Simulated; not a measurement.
**Charge transition levels of the Zn on the Ca site in CaF₂, term by term**

Method: DFT PBE, scalar-relativistic, plane waves, PAW. Settings: 420 eV cutoff, 2×2×2 k-mesh, Gaussian smearing of 0.01 eV, collinear spin in charge +1, -1 alone.

Host crystal, relaxed:

```xyz
3
Lattice="0.0000 2.7559 2.7559 2.7559 0.0000 2.7559 2.7559 2.7559 0.0000" Properties=species:S:1:pos:R:3 pbc="T T T"
Ca    0.0000    0.0000    0.0000
F     4.1338    4.1338    4.1338
F     1.3779    1.3779    1.3779
```

The Zn on the Ca site was set at (0.000, 0.000, 0.000) of the host cell, in a supercell of 24 sites (335 Å³), relaxed at fixed cell in each charge q, from a start with the atoms near it displaced at random. In charge +1 some atom moved by up to 0.6 Å, so the relaxed defect can differ in kind from the start: near the site, 8 F at 2.39 Å became 1 F at 2.01 Å, 3 F at 2.02 Å, 1 F at 2.13 Å, 1 F at 2.74 Å, 2 F at 2.75 Å (charge +1). The host's Kohn–Sham gap is 7.14 eV and its static dielectric constant 8.7 (mean). For each charge: the supercell's free energy over the neutral one with q electrons exchanged at the valence band top, F(q) − F(0) + qE_v; the image-charge term; and the term that aligns the potential far from the defect with the host's.

```csv
q,F(q) − F(0) + qE_v (eV),image charge (eV),alignment (eV)
+1,0.369,0.342,-0.409
0,0.000,0.000,0.000
-1,5.312,0.342,0.175
```

Task: Add the terms and find the levels between neighbouring charges, ε(q/q′) = [A(q′) − A(q)]/(q − q′), with and without the two corrections.

Result: A(q): 0.302 eV for +1, 0.000 eV for 0, 5.829 eV for -1.
```tsv
level	corrected (eV over E_v)	uncorrected (eV)
(+1/0)	-0.30	-0.37
(0/-1)	5.83	5.31
```

As a check, a point charge in a simple cubic cell of this volume has q²αe²/(2εL) = 0.336 q² eV (e² = 14.40 eV Å, α = 2.837, L = 6.94 Å); the shape of the real cell can change it somewhat. The term grows as q², so it pushes donor levels down and acceptor levels up. The program doubts the alignment for q = +1, -1, so levels beside it are uncertain by about that term.

Task: Which of these charges is lowest with the Fermi level at the valence band top, at mid-gap and at the conduction band bottom?

Result: The line A(q) + qE_F that lies lowest gives the charge: 0 at E_F = 0.00 eV, 0 at E_F = 3.57 eV, -1 at E_F = 7.14 eV. (+1/0) falls outside this Kohn–Sham gap, so the change of charge isn't reached within it; the real gap is usually wider and may hold a localised level, while a level that comes from a carrier in the host's bands only marks the band edge and moves with it. In charge +1 the cell has partly filled levels, from a carrier spread over the host's bands, a defect level that the small cell broadens into a band, or a degenerate defect level, so the levels beside it are doubtful. In charge +1 the extra carrier may sit in the host's bands, sampled away from their edge; a term of -0.30 eV would put the level beside it at that edge (it also undoes corrections that don't apply to a spread carrier) and isn't included above. Charges beyond those computed could lie lower near the band edges.

Task: The neutral defect forms at 5.36 eV with atoms taken from and returned to the elements. What are the formation energies at those three Fermi levels, and what share of sites would hold the defect at 1200 K with E_F at mid-gap, if the host still stood at that temperature?

Result: E_f = E_f(0) + A(q) + qE_F = 5.36, 5.36, 4.05 eV. In the dilute limit the share is exp(−E_f/k_BT) = exp(−5.357/0.1034) = 3.2×10⁻²³, leaving out degeneracy and vibrational entropy. Both elements stand at their elemental potentials, a limit that the host or competing compounds often put out of reach. The small cell and the narrow Kohn–Sham gap leave errors of tenths of an eV or more, which change the share by orders of magnitude.

Timing: 7 of the runs behind this took 3.8 s to 4.9 min of wall time each (median 10 s), on 1 to 4 threads of Arm Neoverse V2 or Intel Xeon Platinum 8259CL (Skylake/Cascade Lake), where recorded. For example: PBE single point, 4.6 s on 4 threads; PBE relaxation (3 runs), 34 s to 4.9 min each on 4 threads. Launch command of the longest: `dft run input.yaml --threads 4 --pin off --max-ram 10240MiB --backend cpu --events-out ev --progress --plain --runs-dir out`. This isn't a like-for-like benchmark. Some machines were shared, and the program was a development build.
